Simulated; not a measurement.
Runs of the program on PaCl4. It takes space group I4_1/amd (No. 141, tetragonal). Conventional cell: a = 8.377 Å, b = 8.377 Å, c = 7.481 Å, α = 90.00°, β = 90.00°, γ = 90.00°. Pa (site symmetry -4m2) is surrounded by 8 Cl at 2.64 to 2.95 Å. Cl (site symmetry m) has 2 Pa at 2.64 to 2.95 Å as nearest neighbours.

| task | level | potentials or basis | spin | cell | cutoff (eV) | smearing | other keys | gap on the mesh (eV) | pressure (GPa) | V0 of scaled cells (Å³/atom) | relaxed volume (Å³/atom) | B0 (GPa) | largest force (eV/Å) |
| --- | --- | --- | --- | --- | --- | --- | --- | --- | --- | --- | --- | --- | --- |
| single point | PBE | built-in PAW | off | as given | 420 | fermi-dirac 0.01 eV | scf.initial_density.chi_scale = 0.3 | none | (c) | - | - | - | 0.22 |
| relaxation of cell and atoms | r2SCAN+D3(BJ) | built-in PAW earlier set | off | relaxed | 730 | gaussian 0.01 eV | - | none | 0.0 | - | 26.20 | - | - |
| relaxation of cell and atoms | RPBE | NC with PseudoDojo standard (PBE files) | collinear, antiferromagnetic start | relaxed | 1120 | gaussian 0.02 eV | - | 0.27 | 0.0 | - | 29.72 | - | - |
| equation of state | r2SCAN+D3(BJ)+ATM | built-in PAW accurate | off | as given | 900 | gaussian 0.025 eV | - | - | - | 26.28 | - | 65 | - |
| equation of state | PBE | built-in PAW | off | as given | 420 | fermi-dirac 0.05 eV | - | - | - | (a) | - | 58 | - |
| single point | PBE | built-in PAW | off | atoms moved at random, drawn with an rms of 0.05 Å | 420 | fermi-dirac 0.05 eV | - | none | 0.8 | - | - | - | 0.50 |
| single point | PBE | built-in PAW | off | as given | 420 | fermi-dirac 0.05 eV | - | none | (b) | - | - | - | 0.24 |

Alike in all rows: k mesh 5 × 5 × 5.

Task: Estimate the missing entries.

Result: (a) 26.82; (b) 1.3; (c) 1.2.

Caveats: spin-orbit coupling is left out, which moves the levels of the heavy elements; the magnetic or orbital state may not be the lowest (some runs); the plane-wave basis is chosen anew once the cell has moved, so the energies of steps on either side of that aren't comparable (some runs); the cell was scaled at fixed shape and fractional positions, which overstates the stiffness of a crystal with free parameters, most of all of layers and chains (some runs); pairwise dispersion overbinds metals, which lowers pressure and volume (some runs); the PAW data sets come from PBE, with cores solved anew for the run's functional, which leaves a small shift of forces and pressure (some runs); the dispersion damping was fitted for another functional or another form of the correction (some runs).

A k mesh can miss the band edges, and the runs leave out spin-orbit coupling on Pa.

A gap of «none» marks a metal or a gap under the smearing width.

The runs don't all hold the same shells in valence.

Time and hardware: 7 timed runs behind this (inputs of 10 atoms) took 6.2 s to 11 min of wall time each (median 39 s), on 4 threads of Arm Neoverse V1. Of these: PBE single point (3 runs), 6.2 to 33 s each; PBE equation of state, 39 s; r2SCAN+D3(BJ) cell relaxation, 3.4 min; RPBE cell relaxation, 11 min. Launch command of the longest: `dft run input.yaml --threads 4 --pin off --max-ram 10240MiB --backend cpu --events-out ev --progress --plain --runs-dir out`. Each time covers all that its run computed. The hosts were shared with other jobs. The program was a development build.
